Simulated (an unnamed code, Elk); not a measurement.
# Core levels of W

```xyz
1
Lattice="-1.5973 1.5973 1.5973 1.5973 -1.5973 1.5973 1.5973 1.5973 -1.5973" Properties=species:S:1:pos:R:3 pbc="T T T"
W     0.0000    0.0000    0.0000
```

The structure is an experimental refinement, used without relaxation. It was measured hot, at 2171 K.

All numbers below come from DFT, PBE, all-electron APW+lo, Dirac cores, scalar-relativistic bands in Elk 11.2.3 with local patches.

The runs use a Γ-centred 13×13×13 k mesh, Fermi–Dirac smearing of 0.0816 eV, R·Kmax = 8 on the mean sphere radius, lmax = 10, no spin polarisation; the unnamed code's LAPW agrees with Elk's plain run of this crystal in finding no gap (where the two part, Elk's levels and gaps are left out).

Levels are Kohn–Sham eigenvalues in eV below the Fermi level. Cores are solved by the Dirac equation on point nuclei, without Breit or QED terms; the bands are scalar-relativistic. These are initial-state values: measured binding energies are usually larger (except deep s levels of the heaviest atoms), while splittings and shifts carry over better.

W (sphere radius 2.41 bohr, 71.67 e inside): 1s 69396.3, 2s 11965.7, 2p1/2 11441.0, 2p3/2 10088.1, 3s 2752.1, 3p1/2 2518.7, 3p3/2 2226.1, 3d3/2 1833.79, 3d5/2 1770.18, 4s 563.97, 4p1/2 467.22, 4p3/2 399.42, 4d3/2 240.68, 4d5/2 228.18

Question: What are the spin–orbit splittings of the core shells of W?

Answer: 2p 1352.9 eV, 3p 292.6 eV, 3d 63.6 eV, 4p 67.8 eV, 4d 12.5 eV.

Shifts from these values (positive: deeper below the Fermi level) under changes of the run:

```json
{"change": "functional revPBE", "W 1s (eV)": "?", "W 4d5/2 (eV)": "+0.05"}
{"change": "volume scaled by 0.97", "W 1s (eV)": "-0.07", "W 4d5/2 (eV)": "-0.06"}
{"change": "functional LDA", "W 1s (eV)": "-58.63", "W 4d5/2 (eV)": "?"}
{"change": "volume scaled by 1.03", "W 1s (eV)": "+0.07", "W 4d5/2 (eV)": "+0.05"}
```

Question: What belongs in the row "functional LDA", column "W 4d5/2 (eV)"?

Answer: -0.42.

Question: What belongs in the row "functional revPBE", column "W 1s (eV)"?

Answer: +1.78.

Wall times: unnamed code, 15 s, on one thread of Arm Neoverse N1 (where recorded). Time covers all that its run computed. The unnamed code was a development build.
